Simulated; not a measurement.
Runs of the program on EuAl2Ge2. It takes space group P-3m1 (No. 164, trigonal). The conventional cell has a = 4.214 Å, b = 4.214 Å, c = 7.320 Å, α = 90.00°, β = 90.00°, γ = 120.00°. Eu (site symmetry -3m) has 6 Ge at 3.13 Å and 6 Al at 3.60 Å as nearest neighbours. Ge (site symmetry 3m) has 4 Al at 2.53 to 2.71 Å as nearest neighbours. Al (site symmetry 3m) is surrounded by 4 Ge at 2.53 to 2.71 Å.

| task | level | spin | cell | k mesh | cutoff (eV) | points for each segment of the path | gap on the mesh (eV) | pressure (GPa) | moment (μB) | largest force (eV/Å) |
| --- | --- | --- | --- | --- | --- | --- | --- | --- | --- | --- |
| band structure | LDA | non-collinear, ferromagnetic start, SOC | as given | 5 × 5 × 3 | 420 | 14 | none | -4.5 | 6.85 | 0.26 |
| relaxation of cell and atoms | LDA | collinear, ferromagnetic start | relaxed | 7 × 7 × 4 | 420 | - | none | 0.0 | 6.82 | - |
| band structure | r2SCAN | non-collinear, ferromagnetic start, SOC | as given | 5 × 5 × 3 | 500 | 14 | none | -1.1 | (b) | 0.40 |
| band structure | PBEsol | collinear, ferromagnetic start | as given | 7 × 7 × 4 | 420 | 14 | none | -2.4 | 6.87 | 0.31 |
| band structure | LDA | collinear, ferromagnetic start | as given | 7 × 7 × 4 | 420 | 14 | none | (a) | 6.86 | 0.26 |

Alike in all rows: potentials or basis built-in PAW; smearing fermi-dirac 0.05 eV.

Fill in the values left out.

(a) -4.3; (b) 6.98.

Caveats: without U or exact exchange the f levels are misplaced, which can close gaps and shift moments and volumes; the PAW data sets come from PBE, with cores solved anew for the run's functional, which leaves a small shift of forces and pressure; spin-orbit coupling is left out, which moves the levels of the heavy elements (some runs); the thresholds are loose for stress (some runs); the plane-wave basis is chosen anew once the cell has moved, so the energies of steps on either side of that aren't comparable (some runs); the magnetic or orbital state may not be the lowest (some runs).

A k mesh can miss the band edges, and rows without SOC leave out spin-orbit coupling on Eu, Ge.

A gap of «none» marks a metal or a gap under the smearing width.

Runs at the PBE level aren't shown here.

Wall times with 5 atoms in the input: LDA band structure, 15 s; PBEsol band structure, 29 s; LDA cell relaxation, 39 s; r2SCAN band structure with spin-orbit coupling, 2.5 min; LDA band structure with spin-orbit coupling, 5.2 min. They ran on 2 threads of Intel Xeon 6975P-C (Granite Rapids) or Intel Xeon Platinum 8259CL (Skylake/Cascade Lake). Launch command: `dft run input.yaml --threads 2 --pin off --max-ram 5632MiB --backend cpu --events-out ev --progress --plain --runs-dir out`. The times give a sense of scale, and aren't a controlled comparison. The hosts were shared with other jobs. The program was a development build.
